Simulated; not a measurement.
**ZnH2SO5: field gradients at two levels of theory**

Cell: a structure deposited in the COD, its atoms then relaxed with PBE in this cell.

Space group C2/c (No. 15); a = 6.9250, b = 7.5910, c = 7.5030 Å, β = 116.25°.

| site | Wyckoff | site symmetry | x | y | z |
| --- | --- | --- | --- | --- | --- |
| Zn | 4c | -1 | 0.2500 | 0.2500 | 0.0000 |
| H | 8f | 1 | 0.0882 | 0.0364 | 0.7056 |
| S | 4e | 2 | 0.5000 | 0.0942 | 0.7500 |
| O9 | 8f | 1 | 0.5129 | 0.2050 | 0.5932 |
| O13 | 8f | 1 | 0.6971 | 0.9790 | 0.8376 |
| O17 | 4e | 2 | 0.5000 | 0.6124 | 0.7500 |

One atom of each set is listed; the run and its k-mesh use a cell of 18 atoms with edges of 5.14, 5.14, 7.50 Å.

First run. The numbers come from a DFT calculation (PBE, plane waves and PAW, scalar-relativistic, 420 eV cutoff, Γ-centred 5×5×4 k-points, Fermi–Dirac smearing 0.02 eV).

```csv
site,V_zz (10²¹ V/m²),η
Zn,2.16,0.94
H,2.98,0.06
S,-1.27,0.88
O9,14.16,0.18
O13,14.17,0.33
O17,9.38,0.88
```

Second run. The same atoms and settings, except that the functional is r2SCAN and the cutoff is 500 eV.

Q: What does the second run give?

A: 

```tsv
site	V_zz	η	change of V_zz
Zn	2.23	0.91	+0.07
H	2.89	0.06	-0.09
S	-1.33	0.87	-0.06
O9	14.55	0.17	+0.39
O13	14.62	0.30	+0.45
O17	9.73	0.92	+0.35
```

The largest change of V_zz is on O13, from 14.17 to 14.62. In per cent, |V_zz| changes by +3 on Zn, -3 on H, +5 on S, +3 to +4 on O (all sites that start above 0.5).

The lattice is static: at room temperature water may turn and average the couplings of its hydrogen. The entry's hydrogen positions were far off; the other atoms hardly move on relaxation.
For the second run: At this cell the principal stresses reach 5 GPa in size with r2SCAN, which can matter for small gradients. The largest force is 0.6 eV/Å, so the atoms aren't at the calculated equilibrium and relaxing them would move these values. With these PAW files V_zz is typically within 2 to 3 % of all-electron values, but misses above 10 % occur on Zn.

Run times: of two timed runs behind this (inputs of 18 atoms), the shorter needed 76 s of wall time and the longer 3.8 min, on one thread of Arm Neoverse V1. Launch command: `dft run input.yaml --threads 1 --pin off --max-ram 3072MiB --backend cpu --events-out ev --progress --plain --runs-dir out`. The hosts were shared, so the times are rough. The program was a development build.
